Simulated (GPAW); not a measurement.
Runs of GPAW 26.7.0 on TaS2. Symmetry: P6_3/mmc, No. 194, hexagonal system. Conventional cell: a = 3.339 Å, b = 3.339 Å, c = 12.551 Å, α = 90.00°, β = 90.00°, γ = 120.00°. Ta (site symmetry -6m2) has 6 S at 2.47 Å as nearest neighbours. S (site symmetry 3m) has 3 Ta at 2.47 Å as nearest neighbours. The cell is a database's computed one.

```tsv
task	level	potentials or basis	U	cell	k mesh	cutoff (eV)	maxiter	optimizer	fmax	max steps	band path	other keys	mesh quality	gap on the mesh (eV)	pressure (GPa)	relaxed volume (Å³/atom)	largest force (eV/Å)
relaxation of cell and atoms	LDA	the program's PAW data sets (release 1.2.1) made for this functional, pw	-	relaxed	6 × 6 × 2	600	150	BFGS	0.05 eV/Å	60	-	-	coarse	none	0.0	17.73	0.02
single point	LDA+U	the program's PAW data sets (release 1.2.1) made for this functional, other valence, pw	Ta d U = 5 eV	volume scaled by 1.08	7 × 7 × 2	450	80	-	-	-	-	-	not flagged	none	(a)	-	0.68
optical spectrum	LDA+U	the program's PAW data sets (release 1.2.1) made for this functional, other valence, pw	Ta d U = 5 eV	volume scaled by 1.08	7 × 7 × 2	450	100	-	-	-	-	several, not listed	not flagged	none	-	-	-
relaxation of cell and atoms	BLYP+D4	PAW data sets generated in the run's folder for this functional, pw	-	relaxed	6 × 6 × 2	600	150	BFGS	0.02 eV/Å	100	-	-	coarse	none	0.0	19.19	-
```

Alike in all rows: no spin polarisation; smearing fermi-dirac 0.05 eV.

Task: Estimate the missing entries.

Result: (a) -7.8.

Caveats: some runs use coarse meshes; the real-space grid changes only in steps as the cell moves (some runs); U without spin polarisation on a metal has little footing (some runs); the cutoff is short for stress and forces, so pressures can be off by a GPa or more (some runs); the intraband term hangs on this k mesh (some runs); the long-wavelength limit can be off by several per cent where d states take part (some runs); response on these states lacks terms of the Hamiltonian (some runs); independent-particle spectra lack excitons (some runs).

A k mesh can miss the band edges, and the runs leave out spin-orbit coupling on Ta.

A gap of «none» marks a metal or a gap under the smearing width.

The runs don't all hold the same shells in valence.

Runs at the PBE level aren't shown here.

Run times: 4 timed runs behind this (inputs of 6 atoms) needed 58 s to 25 min of wall time each, on one thread of Arm Neoverse V1. For example: LDA+U single point, 58 s; LDA cell relaxation, 10 min; BLYP+D4 cell relaxation, 12 min. Each time covers all that its run computed. The hosts were shared, so the times are rough.
